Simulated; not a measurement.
## RbCl in the rocksalt structure

**What was measured.** A cell as deposited of cubic RbCl (space group Fm-3m), temperature not stated, from the Crystallography Open Database (1969, doi:10.1177/000271625731300103), has a = 6.579 Å and 35.59 Å³/atom.

Level of theory: DFT, PBE, scalar-relativistic, no spin polarisation; plane waves to 420 eV with PAW datasets, 10×10×10 k-mesh, Gaussian smearing of 0.05 eV. The datasets are the program's generated set soft_2.

```
Rb Cl
1.0
     0.00000    3.34904    3.34904
     3.34904    0.00000    3.34904
     3.34904    3.34904    0.00000
Rb Cl
1 1
Direct
  0.50000 0.50000 0.50000
  0.00000 0.00000 0.00000
```

The start was a prototype's sites filled with these elements; the Crystallography Open Database holds the compound in this structure.

The geometry was relaxed with PBE and stays fixed; the gap of the first row includes a band path, the others are on their meshes. A negative pressure means that the level wants a smaller cell.

```json
{"level": "PBE", "k-mesh": "10×10×10", "gap (eV)": "4.84", "P (GPa)": "0.0", "rough cost (core-min)": "–"}
{"level": "PBEsol", "k-mesh": "10×10×10", "gap (eV)": "4.70", "P (GPa)": "-1.0", "rough cost (core-min)": "0.05"}
{"level": "HSE06", "k-mesh": "4×4×4", "gap (eV)": "6.12", "P (GPa)": "-0.2", "rough cost (core-min)": "0.26"}
{"level": "LDA", "k-mesh": "10×10×10", "gap (eV)": "4.40", "P (GPa)": "-2.2", "rough cost (core-min)": "0.05"}
```

Question: Give the gap and the pressure for PBE with spin–orbit coupling (10×10×10).

Answer: Gap 4.79 eV, pressure 0.0 GPa; cost of the order of 19 core-seconds.

Question: What do the gap and the pressure become under r²SCAN (10×10×10, 500 eV)?

Answer: Gap 5.43 eV, pressure -0.6 GPa; cost of the order of 9 core-seconds.

**Why the levels differ.**

To first order a pressure P at this geometry moves the equilibrium volume by ΔV/V ≈ P/B0, with B0 = 14.2 GPa from PBE's equation of state: r²SCAN −0.57/14.2 = −4.0 %, about 36.1 Å³/atom; PBEsol −0.97/14.2 = −6.8 %, about 35.0 Å³/atom; HSE06 −0.25/14.2 = −1.7 %, about 36.9 Å³/atom (from 37.56). These are estimates, not relaxations, and those over 6 % overshoot where the cell shrinks, since it stiffens.

The pressures rise from LDA over PBEsol to PBE. The gradient terms favour an uneven density and so weaken the binding; PBEsol's are smaller than PBE's, and LDA has none.

HSE06 widens the gap from 4.84 to 6.12 eV (meshes differ): its quarter of short-range exact exchange removes part of the self-interaction that holds occupied states too high in PBE.

**Comparison.** The computed cell (6.698 Å, 37.56 Å³/atom) differs from the database's by +5.5 % in volume, about +1.8 % in length. PBE usually overestimates volumes, but by less than this. The static lattice also lacks zero-point motion and thermal expansion, roughly 2.3 to 5.8 % in volume at 300 K (room temperature assumed) by Grüneisen's rule, γ·3k_BT/(B0·V0) with γ of 1 to 2.5, so its own overestimate is larger than the figure. The database's entry may also be off.

Kohn–Sham gaps of semilocal functionals lie under measured ones, often by a third or more.

The hybrid's mesh is coarser. The hybrid's pressure is less tightly converged. Pressures are a third of the stress tensor's trace; costs are rough, on shared cores (Arm Neoverse V1).
